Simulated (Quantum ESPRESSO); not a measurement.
# TiSe2 (P1) in Quantum ESPRESSO: convergence with k mesh

Aim: find how far k mesh must go before the results for TiSe2 settle, at PBE. This setting moves, with any that are tied to it; all else stays.

The COD entry that gives the cell may itself be a prediction, so a difference from it is no test against experiment.

Program: Quantum ESPRESSO 7.5. These are calculated values, not measurements. Logs are shortened: lines on timing, memory, paths and dates and some standing lists are left out, and cuts for length are marked.

### 1 The cell of the first run

The typed cell holds 3 atoms: a = 3.536 Å, b = 3.536 Å, c = 6.004 Å, α = 90.00°, β = 90.00°, γ = 120.00°.

The cell isn't the ideal one: atoms moved at random, drawn with an rms of 0.1 Å.

### 2 With k mesh 1 × 1 × 1

pw.in

```
&CONTROL
  calculation = 'scf'
  prefix = 'pwscf'
  outdir = './tmp'
  pseudo_dir = './pseudo'
  tprnfor = .true.
  tstress = .true.
  disk_io = 'nowf'
/
&SYSTEM
  ibrav = 0
  nat = 3
  ntyp = 2
  ecutwfc = 104
  nbnd = 40
  occupations = 'smearing'
  smearing = 'fd'
  degauss = 0.00734986
/
&ELECTRONS
  conv_thr = 6d-10
  electron_maxstep = 120
  mixing_beta = 0.5
/
ATOMIC_SPECIES
Se    78.9710 Se.upf
Ti    47.8670 Ti.upf
CELL_PARAMETERS angstrom
   3.5360000000    0.0000000000    0.0000000000
  -1.7680000000    3.0622658278    0.0000000000
   0.0000000000    0.0000000000    6.0040000000
ATOMIC_POSITIONS crystal
Se     0.6822600000    0.3680460000    0.7481770000
Se     0.3327610000    0.6648520000    0.2463200000
Ti     0.0155250000    0.0098410000   -0.0077760000
K_POINTS automatic
1 1 1 0 0 0
```

Potentials or basis: PseudoDojo 0.4 SR PBE stringent.

Command:

```console
OMP_NUM_THREADS=1 pw.x -in pw.in > pw.out
```

It took 6.7 s on 1 thread of Arm Neoverse V2, shared host; peak memory 0.09 GiB.

What came out:

* Free energy: -20015.1092 eV
* Pressure: 40.6 GPa
* Largest force: 5.748 eV/Å

### 3 With k mesh 2 × 2 × 1

pw.in, as its differences from that of step 2:

```diff
@@ -36,2 +36,2 @@
 K_POINTS automatic
-1 1 1 0 0 0
+2 2 1 0 0 0
```

Potentials or basis: PseudoDojo 0.4 SR PBE stringent.

Command:

```console
OMP_NUM_THREADS=1 pw.x -in pw.in > pw.out
```

Run time: 19 s. Hardware: 1 thread of Arm Neoverse V2, shared host; peak memory 0.11 GiB.

What came out:

```
Free energy            : -20026.4501 eV
Pressure               : 6.2 GPa
Largest force          : 0.764 eV/Å
Band gap on the k mesh : none (metal or under the smearing width)
```

### 4 With k mesh 3 × 3 × 2

pw.in, as its differences from that of step 3:

```diff
@@ -36,2 +36,2 @@
 K_POINTS automatic
-2 2 1 0 0 0
+3 3 2 0 0 0
```

Command:

```console
OMP_NUM_THREADS=1 pw.x -in pw.in > pw.out
```

It took 44 s on 1 thread of Arm Neoverse V2, shared host; peak memory 0.15 GiB.

What came out:

* Free energy: -20027.3604 eV
* Pressure: 4.5 GPa
* Largest force: 0.806 eV/Å
* Band gap on the k mesh: none (metal or under the smearing width)

### 5 With k mesh 4 × 4 × 2

pw.in, as its differences from that of step 4:

```diff
@@ -36,2 +36,2 @@
 K_POINTS automatic
-3 3 2 0 0 0
+4 4 2 0 0 0
```

Command:

```console
OMP_NUM_THREADS=1 pw.x -in pw.in > pw.out
```

Run time: 84 s. Hardware: 1 thread of Arm Neoverse V2, shared host; peak memory 0.19 GiB.

Results (log left out):

| Quantity | Value |
| --- | --- |
| Free energy | -20027.5369 eV |
| Pressure | 3.9 GPa |
| Largest force | 0.933 eV/Å |
| Band gap on the k mesh | none (metal or under the smearing width) |

### 6 With k mesh 5 × 5 × 2

pw.in, as its differences from that of step 5:

```diff
@@ -36,2 +36,2 @@
 K_POINTS automatic
-4 4 2 0 0 0
+5 5 2 0 0 0
```

Potentials or basis: PseudoDojo 0.4 SR PBE stringent.

Command:

```console
OMP_NUM_THREADS=1 pw.x -in pw.in > pw.out
```

Wall time 1.8 min (1 thread of Arm Neoverse V2, shared host); peak memory 0.21 GiB.

The run converged. Its results:

| Property | Result |
| --- | --- |
| Free energy | -20027.5866 eV |
| Pressure | 3.9 GPa |
| Largest force | 0.892 eV/Å |
| Band gap on the k mesh | none (metal or under the smearing width) |

### 7 With k mesh 6 × 6 × 3

pw.in, as its differences from that of step 6:

```diff
@@ -36,2 +36,2 @@
 K_POINTS automatic
-5 5 2 0 0 0
+6 6 3 0 0 0
```

Potentials or basis: PseudoDojo 0.4 SR PBE stringent.

Command:

```console
OMP_NUM_THREADS=1 pw.x -in pw.in > pw.out
```

pw.out:

```text
This program is part of the open-source Quantum ESPRESSO suite
     for quantum simulation of materials; please cite
[... 6 lines left out ...]
     --------------------
     sticks:   dense  smooth     PW     G-vecs:    dense   smooth      PW
     Sum        1285    1285    361                62965    62965    9423

     Using Slab Decomposition

     bravais-lattice index     =            0
     lattice parameter (alat)  =       6.6821  a.u.
     unit-cell volume          =     438.7250 (a.u.)^3
     number of atoms/cell      =            3
     number of atomic types    =            2
     number of electrons       =        60.00
     number of Kohn-Sham states=           40
     kinetic-energy cutoff     =     104.0000  Ry
     charge density cutoff     =     416.0000  Ry
     scf convergence threshold =      6.0E-10
     mixing beta               =       0.5000
     number of iterations used =            8  plain     mixing
     Exchange-correlation= PBE
                           (   1   4   3   4   0   0   0)

     celldm(1)=   6.682072  celldm(2)=   0.000000  celldm(3)=   0.000000
     celldm(4)=   0.000000  celldm(5)=   0.000000  celldm(6)=   0.000000

     crystal axes: (cart. coord. in units of alat)
               a(1) = (   1.000000   0.000000   0.000000 )
               a(2) = (  -0.500000   0.866025   0.000000 )
               a(3) = (   0.000000   0.000000   1.697964 )

     reciprocal axes: (cart. coord. in units 2 pi/alat)
               b(1) = (  1.000000  0.577350 -0.000000 )
               b(2) = (  0.000000  1.154701  0.000000 )
               b(3) = (  0.000000 -0.000000  0.588941 )

     PseudoPot. # 1 for Se read from file:
     Se.upf
     Pseudo is Norm-conserving + core correction, Zval = 24.0
     Generated using ONCVPSP code by D. R. Hamann
     Using radial grid of 1214 points,  6 beta functions with:
                l(1) =   0
                l(2) =   0
                l(3) =   1
                l(4) =   1
                l(5) =   2
                l(6) =   2

     PseudoPot. # 2 for Ti read from file:
     Ti.upf
     Pseudo is Norm-conserving + core correction, Zval = 12.0
     Generated using ONCVPSP code by D. R. Hamann
     Using radial grid of 1586 points,  6 beta functions with:
                l(1) =   0
                l(2) =   0
                l(3) =   1
                l(4) =   1
                l(5) =   2
                l(6) =   2

     atomic species   valence    mass     pseudopotential
     Se               24.00    78.97100     Se( 1.00)
     Ti               12.00    47.86700     Ti( 1.00)

     No symmetry found

   Cartesian axes

     site n.     atom                  positions (alat units)
         1        Se     tau(   1) = (   0.4982370   0.3187372   1.2703775  )
         2        Se     tau(   2) = (   0.0003350   0.5757787   0.4182424  )
         3        Ti     tau(   3) = (   0.0106045   0.0085226  -0.0132034  )

     number of k points=    56  Fermi-Dirac smearing, width (Ry)=  0.0073
                       cart. coord. in units 2pi/alat
        k(    1) = (   0.0000000   0.0000000   0.0000000), wk =   0.0185185
        k(    2) = (   0.0000000   0.0000000   0.1963136), wk =   0.0370370
        k(    3) = (   0.0000000   0.1924501   0.0000000), wk =   0.0370370
        k(    4) = (   0.0000000   0.1924501   0.1963136), wk =   0.0370370
        k(    5) = (   0.0000000   0.3849002   0.0000000), wk =   0.0370370
        k(    6) = (   0.0000000   0.3849002   0.1963136), wk =   0.0370370
[... 48 lines left out ...]
        k(   55) = (   0.3333333   0.3849002  -0.1963136), wk =   0.0370370
        k(   56) = (  -0.3333333  -0.5773503   0.1963136), wk =   0.0370370

     Dense  grid:    62965 G-vectors     FFT dimensions: (  45,  45,  75)

     Check: negative core charge=   -0.000026

     Initial potential from superposition of free atoms

     starting charge      59.9983, renormalised to      60.0000
     Starting wfcs are   36 randomized atomic wfcs +    4 random wfcs

     Self-consistent Calculation

     iteration #  1     ecut=   104.00 Ry     beta= 0.50
     Davidson diagonalization with overlap
     ethr =  1.00E-02,  avg # of iterations =  5.2

     Threshold (ethr) on eigenvalues was too large:
     Diagonalizing with lowered threshold

     Davidson diagonalization with overlap
     ethr =  1.97E-04,  avg # of iterations =  2.6

     total energy              =   -1471.96641442 Ry
     estimated scf accuracy    <       0.12336604 Ry

     iteration #  2     ecut=   104.00 Ry     beta= 0.50
     Davidson diagonalization with overlap
     ethr =  2.06E-04,  avg # of iterations =  2.1

     total energy              =   -1471.94295452 Ry
     estimated scf accuracy    <       0.29746012 Ry

     iteration #  3     ecut=   104.00 Ry     beta= 0.50
     Davidson diagonalization with overlap
     ethr =  2.06E-04,  avg # of iterations =  2.1

     total energy              =   -1471.99398504 Ry
     estimated scf accuracy    <       0.10912624 Ry
[... 40 lines left out ...]
     total energy              =   -1472.00293939 Ry
     estimated scf accuracy    <          7.4E-09 Ry

     iteration # 10     ecut=   104.00 Ry     beta= 0.50
     Davidson diagonalization with overlap
     ethr =  1.23E-11,  avg # of iterations =  2.1

     total energy              =   -1472.00293939 Ry
     estimated scf accuracy    <          3.5E-09 Ry

     iteration # 11     ecut=   104.00 Ry     beta= 0.50
     Davidson diagonalization with overlap
     ethr =  5.91E-12,  avg # of iterations =  1.9

     End of self-consistent calculation

          k = 0.0000 0.0000 0.0000 (  7885 PWs)   bands (ev):

  -197.0802-197.0141-136.5763-136.5666-136.5531-136.5070-136.5000-136.4835
   -46.9287 -36.7642 -36.7577 -36.7461 -36.7434 -36.7349 -36.6905 -36.6867
   -36.6725 -36.6701 -36.6616 -23.1803 -23.1596 -23.1579  -3.3996  -1.9309
     5.2817   8.1217   8.1984  10.7567  10.8822  10.9309  11.1830  11.2312
    11.4155  13.9834  14.2152  16.2760  16.5503  19.9110  20.1432  21.6020

          k = 0.0000 0.0000 0.1963 (  7825 PWs)   bands (ev):

  -197.0802-197.0141-136.5763-136.5666-136.5531-136.5070-136.5000-136.4835
   -46.9287 -36.7642 -36.7577 -36.7461 -36.7434 -36.7349 -36.6905 -36.6867
   -36.6725 -36.6701 -36.6616 -23.1804 -23.1596 -23.1579  -3.1826  -2.2771
     6.1959   8.1462   8.2345   8.9115  10.8035  10.8329  11.1257  11.1859
    11.8861  14.2247  14.4042  16.5674  17.8671  19.9510  20.0610  20.4937

          k = 0.0000 0.1925 0.0000 (  7861 PWs)   bands (ev):
[... 377 lines left out ...]
  -197.0802-197.0141-136.5763-136.5666-136.5531-136.5070-136.5000-136.4835
   -46.9217 -36.7637 -36.7563 -36.7461 -36.7435 -36.7341 -36.6899 -36.6852
   -36.6726 -36.6703 -36.6610 -23.2388 -23.1946 -23.1562  -1.9198  -1.6248
     5.7802   6.2583   7.6037   8.0649   8.3939   9.1277  11.2519  12.0795
    12.2502  13.4706  14.0869  17.1813  17.9858  18.8018  19.6290  20.3170

          k = 0.3333-0.3849 0.1963 (  7866 PWs)   bands (ev):

  -197.0802-197.0141-136.5763-136.5666-136.5531-136.5070-136.5000-136.4835
   -46.9217 -36.7636 -36.7565 -36.7459 -36.7434 -36.7344 -36.6896 -36.6858
   -36.6726 -36.6703 -36.6607 -23.2401 -23.1931 -23.1567  -1.9252  -1.6217
     5.7892   6.2819   7.6942   7.9486   8.3833   9.1232  11.2488  12.0765
    12.2373  13.4150  14.1929  17.2102  17.8302  19.1049  19.6117  20.2729

          k =-0.3333-0.3849-0.1963 (  7866 PWs)   bands (ev):

  -197.0802-197.0141-136.5763-136.5666-136.5531-136.5070-136.5000-136.4835
   -46.9216 -36.7635 -36.7567 -36.7461 -36.7434 -36.7339 -36.6898 -36.6854
   -36.6726 -36.6703 -36.6610 -23.2413 -23.1923 -23.1566  -1.8469  -1.7094
     5.8496   6.3185   7.8118   7.9181   8.4728   8.7096  11.4241  11.9128
    12.1928  13.5136  14.4707  16.7731  18.3855  19.1226  19.5274  19.9694

          k = 0.5000-0.0962-0.1963 (  7866 PWs)   bands (ev):

  -197.0802-197.0141-136.5763-136.5666-136.5531-136.5070-136.5000-136.4835
   -46.9217 -36.7637 -36.7561 -36.7460 -36.7435 -36.7344 -36.6898 -36.6855
   -36.6727 -36.6703 -36.6608 -23.2380 -23.1950 -23.1563  -1.8460  -1.7071
     5.8370   6.2925   7.7432   8.0253   8.3630   8.7737  11.4603  11.9158
    12.2320  13.5305  14.4176  16.7668  18.4544  19.0105  19.7159  19.7761

          k =-0.5000 0.0962-0.1963 (  7866 PWs)   bands (ev):

  -197.0802-197.0141-136.5763-136.5666-136.5531-136.5070-136.5000-136.4835
   -46.9217 -36.7637 -36.7561 -36.7460 -36.7435 -36.7344 -36.6898 -36.6855
   -36.6727 -36.6703 -36.6608 -23.2380 -23.1950 -23.1563  -1.9200  -1.6243
     5.7823   6.2508   7.5998   8.0448   8.4069   9.1338  11.2531  12.0841
    12.2553  13.4785  14.0885  17.1799  17.9625  18.8201  19.6241  20.3233

          k = 0.3333 0.3849-0.1963 (  7866 PWs)   bands (ev):

  -197.0802-197.0141-136.5763-136.5666-136.5531-136.5070-136.5000-136.4835
   -46.9216 -36.7635 -36.7567 -36.7461 -36.7434 -36.7339 -36.6898 -36.6854
   -36.6726 -36.6703 -36.6610 -23.2413 -23.1923 -23.1566  -1.9257  -1.6217
     5.7914   6.2884   7.7133   7.9524   8.3758   9.1123  11.2464  12.0738
    12.2344  13.4008  14.1856  17.2125  17.8409  19.1188  19.6171  20.2654

          k =-0.3333-0.5774 0.1963 (  7884 PWs)   bands (ev):

  -197.0802-197.0141-136.5763-136.5666-136.5531-136.5070-136.5000-136.4835
   -46.9208 -36.7634 -36.7566 -36.7459 -36.7434 -36.7340 -36.6895 -36.6856
   -36.6726 -36.6703 -36.6607 -23.2268 -23.2209 -23.1541  -1.7018  -1.5641
     6.2966   6.4128   6.5757   7.7422   8.3758   8.4878  11.6942  12.0049
    12.0315  13.7882  13.9626  17.7652  18.0908  18.3282  20.5201  21.8078

     the Fermi energy is    10.6504 ev

!    total energy              =   -1472.00293939 Ry
     estimated scf accuracy    <          5.1E-11 Ry
     smearing contrib. (-TS)   =      -0.00286054 Ry
     internal energy E=F+TS    =   -1472.00007885 Ry

     The total energy is F=E-TS. E is the sum of the following terms:
     one-electron contribution =   -1263.54689595 Ry
     hartree contribution      =     587.46719032 Ry
     xc contribution           =    -132.89400413 Ry
     ewald contribution        =    -663.02636909 Ry

     convergence has been achieved in  11 iterations

     Forces acting on atoms (cartesian axes, Ry/au):

     atom    1 type  1   force =     0.00422889   -0.01725637   -0.02934933
     atom    2 type  1   force =     0.00197961    0.01124026    0.01375521
     atom    3 type  2   force =    -0.00620850    0.00601611    0.01559413

     Total force =     0.042596     Total SCF correction =     0.000030

     Computing stress (Cartesian axis) and pressure

          total   stress  (Ry/bohr**3)                   (kbar)     P=       37.70
   0.00012786   0.00000993  -0.00001245           18.81        1.46       -1.83
   0.00000993   0.00025466   0.00017497            1.46       37.46       25.74
  -0.00001245   0.00017497   0.00038633           -1.83       25.74       56.83

=------------------------------------------------------------------------------=
   JOB DONE.
=------------------------------------------------------------------------------=
```

It took 4.1 min on 1 thread of Arm Neoverse V2, shared host; peak memory 0.36 GiB.

What came out:

- Free energy: -20027.6203 eV
- Pressure: 3.8 GPa
- Largest force: 0.882 eV/Å
- Band gap on the k mesh: none (metal or under the smearing width)

### 8 Result

| k mesh | energy less the tightest run, at zero smearing (meV/atom) | pressure (GPa) | largest force (eV/Å) | SCF cycles | CPU time (s) | peak memory (GiB) |
| --- | --- | --- | --- | --- | --- | --- |
| 1 × 1 × 1 | 4215.74 | 40.59 | 5.748 | 14 | 6.7 | 0.09 |
| 2 × 2 × 1 | 417.33 | 6.23 | 0.764 | 11 | 19 | 0.11 |
| 3 × 3 × 2 | 98.17 | 4.51 | 0.806 | 10 | 44 | 0.15 |
| 4 × 4 × 2 | 29.84 | 3.87 | 0.933 | 10 | 84 | 0.19 |
| 5 × 5 × 2 | 12.08 | 3.88 | 0.892 | 10 | 110 | 0.21 |
| 6 × 6 × 3 | 0.00 | 3.77 | 0.882 | 11 | 250 | 0.36 |

Not settled before the last step: the energy (to 1 meV/atom), the pressure (to 0.1 GPa), the largest force (to 0.005 eV/Å). Meshes of other sizes hit other points, so gaps and Fermi surfaces needn't settle smoothly. The tightest run that finished is the yardstick and may itself not be fully converged.
